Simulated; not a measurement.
**119Sn Mössbauer parameters in K2Si3SnO9**

Cell: a refined structure from the COD, its atoms then relaxed with PBE in this cell.

```cif
data_structure
_symmetry_space_group_name_H-M 'P 1'
_symmetry_Int_Tables_number 1
_cell_length_a 6.8600
_cell_length_b 6.8600
_cell_length_c 10.1200
_cell_angle_alpha 90.000
_cell_angle_beta 90.000
_cell_angle_gamma 120.000
_cell_volume 412.44
loop_
_atom_site_label
_atom_site_type_symbol
_atom_site_fract_x
_atom_site_fract_y
_atom_site_fract_z
_atom_site_occupancy
K1 K 0.33333 0.66667 0.05456 1
K2 K 0.66667 0.33333 0.55456 1
K3 K 0.66667 0.33333 0.94544 1
K4 K 0.33333 0.66667 0.44544 1
Si5 Si 0.38152 0.25815 0.25000 1
Si6 Si 0.12336 0.38152 0.75000 1
Si7 Si 0.74185 0.12336 0.25000 1
Si8 Si 0.61848 0.74185 0.75000 1
Si9 Si 0.87664 0.61848 0.25000 1
Si10 Si 0.25815 0.87664 0.75000 1
Sn11 Sn 0.00000 0.00000 0.00000 1
Sn12 Sn 0.00000 0.00000 0.50000 1
O13 O 0.48148 0.08329 0.25000 1
O14 O 0.39819 0.48148 0.75000 1
O15 O 0.91671 0.39819 0.25000 1
O16 O 0.51852 0.91671 0.75000 1
O17 O 0.60181 0.51852 0.25000 1
O18 O 0.08329 0.60181 0.75000 1
O19 O 0.25414 0.24357 0.11322 1
O20 O 0.01058 0.25414 0.61322 1
O21 O 0.75643 0.01058 0.11322 1
O22 O 0.74586 0.75643 0.61322 1
O23 O 0.98942 0.74586 0.11322 1
O24 O 0.24357 0.98942 0.61322 1
O25 O 0.74586 0.75643 0.88678 1
O26 O 0.98942 0.74586 0.38678 1
O27 O 0.24357 0.98942 0.88678 1
O28 O 0.25414 0.24357 0.38678 1
O29 O 0.01058 0.25414 0.88678 1
O30 O 0.75643 0.01058 0.38678 1
```

Atom numbers follow the list; atoms alike are taken as one site, whose name carries the number of the first.

Level of theory: DFT, PBE, plane waves and PAW, scalar-relativistic, 420 eV cutoff, Γ-centred 4×4×3 k-points, Fermi–Dirac smearing 0.02 eV.

Isomer shifts (against SnO₂) follow from the electron density at the nucleus, δ = α(ρ − ρ₀), with α = 0.099 mm s⁻¹ a₀³ and ρ₀ = 183191.44 a₀⁻³ from a line fitted to 8 measured compounds at this level of theory (rms miss 0.12 mm/s). ΔE_Q = ½eQV_zz(1 + η²/3)^½ with Q = -0.132 b for the 23.9 keV state.

Q: Where do the absorption lines lie?

A: Sn (2 atoms a cell): δ = -0.25, |ΔE_Q| = 0.16 mm/s, a doublet too narrow to resolve, seen as one line at -0.25 mm/s.

Without spin–orbit coupling (the program notes it for Sn) the gradients can shift by some per cent, and by up to a factor of two, as the program warns.

The relaxation (7 steps) took 2.7 min of wall time (2.7 min of CPU time) and 0.88 GiB at its peak, on 1 thread of Arm Neoverse V2 (aarch64; 8 cores open to the job, memory cap 3.0 GiB, no GPU), a shared host with a load of 0.5 a core.
